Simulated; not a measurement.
HRh under strain

Computed with DFT PBEsol, scalar-relativistic, plane waves, PAW. Settings: 420 eV cutoff, 14×14×10 k-mesh, Gaussian smearing of 0.10 eV, no spin polarisation.

Starting point, cell and atoms relaxed:

```yaml
crystal:
  lattice:
    - [1.99485, 1.99485, 0.00000]
    - [-1.99485, 1.99485, 0.00000]
    - [0.00000, 0.00000, 3.98970]
  atoms:
    - { symbol: H, position: [0.50000, 0.50000, 0.00000] }
    - { symbol: H, position: [0.00000, 0.00000, 0.50000] }
    - { symbol: Rh, position: [0.00000, 0.00000, 0.00000] }
    - { symbol: Rh, position: [0.50000, 0.50000, 0.50000] }
```

Deformation: biaxial strain in the a-b plane, with the length and tilt of c and the atoms relaxed, all within the symmetry that the strain leaves. Energies are extrapolated to zero smearing. On this cell's mesh the reference holds a stress of up to 0.19 GPa.

| strain (%) | ΔE (meV/atom) | a (Å) | b (Å) | c (Å) |
| --- | --- | --- | --- | --- |
| -4.5 | 36.8 | 2.694 | 2.694 | 4.217 |
| -3.0 | 14.6 | 2.737 | 2.737 | 4.142 |
| -1.5 | 3.1 | 2.779 | 2.779 | 4.068 |
| +0.0 | 0.0 | 2.821 | 2.821 | 3.990 |
| +1.5 | 3.3 | 2.863 | 2.863 | 3.917 |
| +3.0 | 11.3 | 2.906 | 2.906 | 3.844 |
| +4.5 | 23.1 | 2.948 | 2.948 | 3.776 |

Problem. What stiffness (1/V) d²E/dε² at zero strain does a cubic fit over all points give?

Solution. A cubic fit gives (1/V) d²E/dε² = 600 GPa at zero strain (twice the biaxial modulus).

Problem. How does the free axis c answer a small strain?

Solution. Between the innermost points its strain is -1.26 times the applied one.

Wall-clock times with 4 atoms in the input, where recorded: PBEsol single point, 7.5 s; PBEsol cell relaxation (6 runs), 58 to 96 s each. They ran on one thread (processor not recorded). Launch command of the longest: `dft run input.yaml --threads 1 --pin off --max-ram 1331MiB --backend cpu --events-out ev --progress --plain --runs-dir out`. This isn't a like-for-like benchmark. The program was a development build.
